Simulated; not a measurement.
The system is NaYbSe2.

```xyz
4
Lattice="2.0284 1.1711 6.9240 -2.0284 1.1711 6.9240 0.0000 -2.3422 6.9240" Properties=species:S:1:pos:R:3 pbc="T T T"
Yb    0.0000    0.0000   10.3860
Se    0.0000    0.0000   15.7373
Se    0.0000    0.0000    5.0347
Na    0.0000    0.0000    0.0000
```

Below is the output of the program for this cell. Logs are shortened: lines on timing, memory, paths and dates and some standing lists are left out, and cuts for length are marked.

```text
Warning: where an SCF of this run starts from atoms to list the orders of its open shells, Yb (site 0, from 0) starts with 0.44 μB on its 4f shell and 0.44 μB on its 5d shell, in the place of the 1.00 μB that the deck gives it: its open shells can hold no more by Hund's first rule. To start from spheres of the given moment, type scf.initial_density.shell_occupations: []
Warning: RAYON_NUM_THREADS=2 ignored (pool sized by the plan → 2); use --threads N
basis.fft_grid_basis auto: the FFT boxes are laid along the combinations [[1, -1, 0], [0, 1, 0], [0, -1, 1]] of the cell's own vectors, 4.057, 7.309 and 4.057 Å long. The dense box has 30×50×30 points. Along the cell's own vectors, as sized, it would have 50×50×50, 2.78 times as many. Of the 12 symmetry operations that the crystal satisfies within crystal.symmetry.tolerance (time reversal apart; of a slab, those that keep its plane) the dense box along the cell's own vectors carries 12, and the one as laid loses 8 of those. basis.fft_grid_basis: typed keeps the cell's own vectors: state it where this run's energies or levels are differenced outside the engine with another run's, or held beside a run that keeps those vectors. Those combinations have planes normal to reciprocal vector 3, as the cell's own vectors have. Each planar average written beside output.write_density, output.write_potential has a row for each plane of the box: 30. The volumetric files lie along those combinations, not along the cell's own vectors: a cube or XSF file states them, and fields.json those of NumPy files.
Engine: dft, x86_64-unknown-linux-gnu
Pseudopotentials: kind: paw
Pseudopotential: Yb, paw, valence charge 24, recommended cutoff 420 eV (normal), Yb.paw
Pseudopotential: Se, paw, valence charge 16, recommended cutoff 420 eV (normal), Se.paw
Pseudopotential: Na, paw, valence charge 9, recommended cutoff 420 eV (normal), Na.paw
Functional definition: PBE
  parameter kappa = 0.804
  parameter beta = 0.06672455060314922
  exchange = pbe_x(kappa = kappa, mu = beta*pi^2/3)
  correlation = pbe_c(beta = beta)
Crystal: 4 atoms, lattice volume = 98.686 Å³
Basis set: ecut = 420 eV, 1943 PW (Γ), FFT grids on a1−a2, a2, −a2+a3, exchange–correlation on 60×100×60 points (8 copies of the dense FFT grid, shifted against one another)
[... 59 lines left out ...]
  E_paw        = -11425.204123  (= ΣΔE_a)
  E_vpaw       = 538.807765  (= ΣTr[D̂ρ^β])
  E_aug_tail   = -0.001164  (compensation charges beyond the density's cutoff)
  E_ewald      = -7419.105184
  E_smearing   = -0.000780  (= −TS)
  E_closure    = -0.000000  (closes the sum)
  Σ components = -26225.380100   (vs F -26225.380100, Δ=0.00e0)
--- Forces (eV/Å), atoms counted from 1 ---
  atom   1  Yb    -0.00000000     0.00000000     0.00000000
  atom   2  Se     0.00000000     0.00000000    -0.24193679
  atom   3  Se     0.00000000    -0.00000000     0.24193679
  atom   4  Na     0.00000000     0.00000000    -0.00000000
  max |Σ_I F_I| component: 5.78e-19 eV/Å
--- Stress (GPa, compression-positive) ---
        2.279555       0.000000       0.000000
        0.000000       2.279555      -0.000000
        0.000000      -0.000000       1.867851
  P = ⅓ Tr σ = 2.1423 GPa (21.423 kbar)
--- Band table (eV; the first three rows and the last of 130) ---
  k-point 0 ↑: bands = ["-43.3853", "-43.1554", "-38.3540", "-38.3540", "-38.3539", "-38.3539", "-38.3484", "-38.3484", "-38.3482", "-38.3482", "-38.3458", "-38.3458", "-15.5864", "-15.4953", "-15.4953", "-15.0733", "-15.0733", "-15.0718", "-4.4154", "-3.5666", "4.1801", "6.4271", "6.4271", "6.6083", "6.7582", "6.7582", "7.1870", "7.1870", "7.1947", "7.2163", "7.9464", "8.1618", "8.1618", "11.0905", "11.9484", "11.9484", "12.0468", "12.8341", "14.1693", "14.1693"]
  k-point 1 ↑: bands = ["-43.3849", "-43.1553", "-38.3539", "-38.3539", "-38.3539", "-38.3538", "-38.3484", "-38.3484", "-38.3482", "-38.3481", "-38.3458", "-38.3458", "-15.5808", "-15.5167", "-15.4996", "-15.0754", "-15.0738", "-15.0715", "-4.3084", "-3.5720", "4.3580", "6.0839", "6.4295", "6.5589", "6.6854", "6.7486", "7.1855", "7.1875", "7.2071", "7.2220", "7.5602", "7.9263", "7.9720", "11.5830", "11.7988", "12.2905", "12.4631", "13.0004", "14.1331", "14.4906"]
  k-point 2 ↑: bands = ["-43.3838", "-43.1552", "-38.3539", "-38.3539", "-38.3538", "-38.3537", "-38.3484", "-38.3483", "-38.3482", "-38.3481", "-38.3458", "-38.3457", "-15.5718", "-15.5631", "-15.5102", "-15.0804", "-15.0749", "-15.0707", "-4.0431", "-3.5775", "4.7856", "5.6519", "5.7362", "6.4265", "6.6811", "6.7140", "7.1428", "7.1751", "7.1760", "7.2134", "7.2352", "7.6247", "7.6606", "11.2559", "12.2706", "12.9986", "13.3476", "13.9179", "14.2669", "14.3661"]
  k-point 64 ↓: bands = ["-43.2005", "-43.1544", "-38.3441", "-38.3441", "-38.3440", "-38.3440", "-38.3383", "-38.3383", "-38.3381", "-38.3381", "-38.3354", "-38.3353", "-15.4662", "-15.3692", "-15.3692", "-15.0726", "-15.0723", "-15.0723", "-4.2200", "-3.6585", "5.0819", "5.9317", "6.5480", "6.5480", "7.0466", "7.0466", "7.4418", "7.4418", "7.4505", "7.5218", "7.7148", "8.2606", "8.2606", "11.5869", "12.0304", "12.0304", "13.0412", "13.9086", "14.3211", "14.3211"]
```

Task: What input gives this log?

Result: Single point with PBE, collinear spin, ferromagnetic start. The files as run (others can give the same):

input.yaml
```yaml
crystal:
  lattice:
    - [2.0284, 1.171097286, 6.924]
    - [-2.0284, 1.171097286, 6.924]
    - [0.0, -2.342194572, 6.924]
  atoms:
    - { symbol: Yb, position: [0.5, 0.5, 0.5], spin: 1.0 }
    - { symbol: Se, position: [0.75762, 0.75762, 0.75762] }
    - { symbol: Se, position: [0.24238, 0.24238, 0.24238] }
    - { symbol: Na, position: [0.0, 0.0, 0.0] }
hamiltonian:
  xc: pbe
  pseudopotentials: { kind: paw }
magnetization:
  spin_polarized: true
kpoints:
  mp_grid: { grid: [8, 8, 8] }
scf:
  occupations: { method: gaussian, width: 0.016 }
output:
  forces: true
  stress: true
  eigenvalues: true
  write_density: true
  write_potential: true
  elf: true
  volumetric_format: npy
```

Potentials or basis: built-in PAW.
Command:
```console
$ dft run input.yaml --threads 2 --pin off --max-ram 5632MiB --backend cpu --events-out ev --progress --plain --runs-dir out
```

Caveat: spin-orbit coupling is left out, which moves the levels of the heavy elements; without U or exact exchange the f levels are misplaced, which can close gaps and shift moments and volumes.
